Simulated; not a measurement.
ScAl: equilibrium cell

Method: plane-wave DFT with PAW (420 eV, 500 eV for r²SCAN). Each run relaxes cell and atoms to zero pressure from this start:

```cif
data_structure
_symmetry_space_group_name_H-M 'P 1'
_symmetry_Int_Tables_number 1
_cell_length_a 3.3703
_cell_length_b 3.3703
_cell_length_c 3.3703
_cell_angle_alpha 90.000
_cell_angle_beta 90.000
_cell_angle_gamma 90.000
_cell_volume 38.28
loop_
_atom_site_label
_atom_site_type_symbol
_atom_site_fract_x
_atom_site_fract_y
_atom_site_fract_z
_atom_site_occupancy
Sc1 Sc 0.50000 0.50000 0.50000 1
Al1 Al 0.00000 0.00000 0.00000 1
```

* Γ-centred k-mesh: 12×12×12
* occupation rule: Gaussian smearing, 0.1 eV
* spin treatment: unpolarised

Lengths are those of the conventional cell, space group Pm-3m.

| functional | a (Å) | volume (Å³/atom) | gap on mesh (eV) |
| --- | --- | --- | --- |
| PBEsol | 3.344 | 18.70 | metal |
| PBE | 3.379 | 19.29 | metal |
| r2SCAN | 3.369 | 19.12 | metal |

Task: What does LDA give?

Result: It gives:

```tsv
functional	a (Å)	volume (Å³/atom)	gap on mesh (eV)
LDA	3.308	18.09	metal
```

Cost: 4 runs of about 0.74 core-minutes in all, on Intel Xeon Processor @ 2.70GHz (shared hosts).